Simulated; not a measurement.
## Band structure of GdRh

```
CELL_PARAMETERS angstrom
3.44795 0.00000 0.00000
0.00000 3.44795 0.00000
0.00000 0.00000 3.44795
ATOMIC_POSITIONS crystal
Gd 0.00000 0.00000 0.00000
Rh 0.50000 0.50000 0.50000
```

Atoms are numbered in the order listed.

The cell is the one relaxed in the Materials Project (mp-1742), not relaxed further here; entries there can be hypothetical.

Semilocal functionals without a Hubbard term describe localised f shells poorly; where the shell is localised, the real material differs.

Other magnetic orders may lie lower; this is the state that the run reached.

No spin–orbit coupling, which matters for the heavy atoms here.

Theory: DFT, PBEsol, all-electron LAPW, scalar-relativistic.

Settings: a Γ-centred 10×10×10 k mesh, Fermi–Dirac smearing of 0.03 eV, basis error target 0.5 meV/atom, spin-polarised from start moments Gd1 7 μB, ending with a cell moment of 6.99 μB.

Points in fractions of the reciprocal vectors of this cell: Γ (0, 0, 0), X (0, 0.5, 0), M (0.5, 0.5, 0), R (0.5, 0.5, 0.5). The path joins them by straight lines in the order Γ–X–M–Γ–R–X–R–M; legs that retrace an earlier one aren't tabulated. Energies are in eV from the Fermi level.

(1) Is there a gap?

(2) List the levels between -8 and 6 eV at the symmetry points.

## Answers

(1) none: bands cross the Fermi level, a metal.

(2) 
Γ spin-up: -5.92, -4.07 (×3), -4.03 (×3), -3.99, -3.87 (×2), -1.62 (×3), 2.00 (×2)
Γ spin-down: -5.56, -3.77 (×2), -1.62 (×3), 1.03 (×3), 1.06 (×3), 1.17, 2.58 (×2)
X spin-up: -4.34, -4.16, -4.12 (×2), -4.11, -3.97 (×2), -2.76, -2.64, -2.42, -1.54 (×2), -1.10, 0.03, 0.56, 2.11 (×2), 5.09
X spin-down: -2.95, -2.56, -2.15, -1.79 (×2), -1.49, 0.20, 0.80, 1.20 (×2), 1.24, 1.32 (×2), 1.37, 1.40, 2.85 (×2)
M spin-up: -4.13 (×3), -4.04 (×3), -3.97, -3.96, -3.74, -2.61 (×2), -0.60, 0.15, 2.16 (×2), 2.69, 5.36 (×2)
M spin-down: -3.97, -3.55, -2.53 (×2), -0.73, 0.23, 0.81 (×2), 1.04 (×3), 1.23, 1.25, 2.88 (×2), 3.31
R spin-up: -4.12, -4.07 (×3), -3.99 (×3), -2.18 (×3), -1.28 (×3), -0.56 (×2), 5.01
R spin-down: -2.07 (×3), -0.82 (×3), -0.68 (×2), 0.68, 1.05 (×3), 1.20 (×3), 5.49

The run behind this (2 atoms in its input) took 81 s (wall time) on one thread (processor not recorded). The program was a development build.
